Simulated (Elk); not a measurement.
**CsBr in Elk: the effect of functional**

Crystal: CsBr.

```
CELL_PARAMETERS angstrom
4.32562 0.00000 0.00000
0.00000 4.32562 0.00000
0.00000 0.00000 4.32562
ATOMIC_POSITIONS crystal
Cs 0.00000 0.00000 0.00000
Br 0.50000 0.50000 0.50000
```

The cell comes from a database or a generator and needn't be the stable form of this composition.

Alike in all runs:

| Property | Result |
| --- | --- |
| Program | Elk 11.2.3 (patched build) |
| Task | band structure |
| Potentials or basis | APW+lo |
| rgkmax | 8 |
| k mesh | 6 × 6 × 6 |
| Occupations | fermi-dirac, width 0.05 eV |
| Spin | no spin polarisation |

```csv
functional,gap on the mesh (eV)
PBE,4.44
LDA,4.03
PBEsol,4.25
TB-mBJ,?
```

Problem. What does the run with functional TB-mBJ give?

Solution. gap on the mesh 6.18 eV.

Caveats: spin-orbit coupling is left out, which moves the levels of the heavy elements; this is a model potential without an energy functional, so only levels have meaning (some runs).

Timing: 4 timed runs behind this (inputs of 2 atoms) needed 16 to 95 s of wall time each, on 2 threads of Arm Neoverse V2. Of these: LDA band structure, 16 s; TB-mBJ band structure, 95 s. Launch command: `OMP_NUM_THREADS=2 elk`. Each time covers all that its run computed. The hosts were shared with other jobs.
